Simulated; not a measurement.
**BaScO2F: energy along a strain**

BaScO2F, P4/mmm, a = 4.192 Å, c = 4.196 Å. The structure is a Materials Project entry; whether it is the stable form wasn't checked. The program: PBE, PAW, 420 eV, Γ-centred 6×6×6 mesh on 5 atoms, Gaussian smearing 0.05 eV; no spin polarisation. Cell vectors (Å): 4.192 0.000 0.000; 0.000 4.192 0.000; 0.000 0.000 4.196. The cell is strained by x per cent times the pattern (0 0 1 0 0 0) in the order xx yy zz yz xz xy (engineering shears), with fractional coordinates held. y is the free energy over the start, V0 = 14.748 Å³/atom. Points with a strain past 8.5 % were computed too (5) and aren't used here.

| x (%) | y (meV/atom) |
| --- | --- |
| -7.50 | ? |
| -3.75 | 15.85 |
| 0.00 | 0.00 |
| 3.75 | 12.37 |
| 7.50 | 44.11 |

**Question.** Fit y = c2 x² + c3 x³ to the other rows, get the stiffness along the pattern, and predict the missing energy.

**Answer.** Least squares on the rows shown. y = 1.0089 x² − 0.030054 x³. The clamped-ion stiffness p·C·p = 2 × 10.09 eV × 160.2 / 14.748 Å³ = 219 GPa, which is C33 in these axes. At x = -7.50 the fit asked for gives 69.43 meV/atom. The run gave 72.37 meV/atom, so the fit is 2.94 meV/atom too low, 4.1 % of the span of the series, against an rms of 0.14 meV/atom on the fitted rows. The row lies outside the fitted range. With a term in x⁴ added, a fit to the same known rows (none to spare) predicts 71.95 meV/atom, so most of the miss is curvature that the known rows already hold.

Cost: 10 runs of about 0.42 core-minutes in all, on Intel Xeon 6975P-C (Granite Rapids) (shared hosts).